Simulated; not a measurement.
**Two states of MgCrF6**

```yaml
crystal:
  lattice:
    - [2.51511, 1.45210, 4.32870]
    - [-2.51511, 1.45210, 4.32870]
    - [0.00000, -2.90420, 4.32870]
  atoms:
    - { symbol: Cr, position: [0.00000, 0.00000, 0.00000] }
    - { symbol: F, position: [0.24500, 0.65500, 0.86000] }
    - { symbol: F, position: [0.86000, 0.24500, 0.65500] }
    - { symbol: F, position: [0.65500, 0.86000, 0.24500] }
    - { symbol: F, position: [0.75500, 0.34500, 0.14000] }
    - { symbol: F, position: [0.14000, 0.75500, 0.34500] }
    - { symbol: F, position: [0.34500, 0.14000, 0.75500] }
    - { symbol: Mg, position: [0.50000, 0.50000, 0.50000] }
```

Method: r2SCAN, with U_eff = 4.28 eV on Cr d (atomic projectors); PAW, plane waves to 500 eV, 4×4×4 Γ-centred mesh, fermi-dirac occupations (width 0.0268 eV), atoms fixed.

State A: Cr1 up (collinear spin). State B: no moments (no spin polarisation).

**Question.** Which state is lower, and how do they differ?

**Answer.** State A is lower by 279.1 meV an atom at zero smearing.

```tsv
state	free energy (meV/atom)	largest moment in a small sphere (μB)	net moment (μB/cell)	gap on mesh (eV)	pressure (GPa)	largest force (eV/Å)
A	0.0	1.73	2.00	1.31	3.2	0.34
B	279.1	0.00	0.00	0.89	2.4	0.83
```

Origin: a database entry at a rescaled volume. Caveats: the state breaks the symmetry of the cell.

Time and hardware: of two timed runs behind this (inputs of 8 atoms), the shorter needed 68 s of wall time and the longer 78 s, on one thread (processor not recorded). The program was a development build.
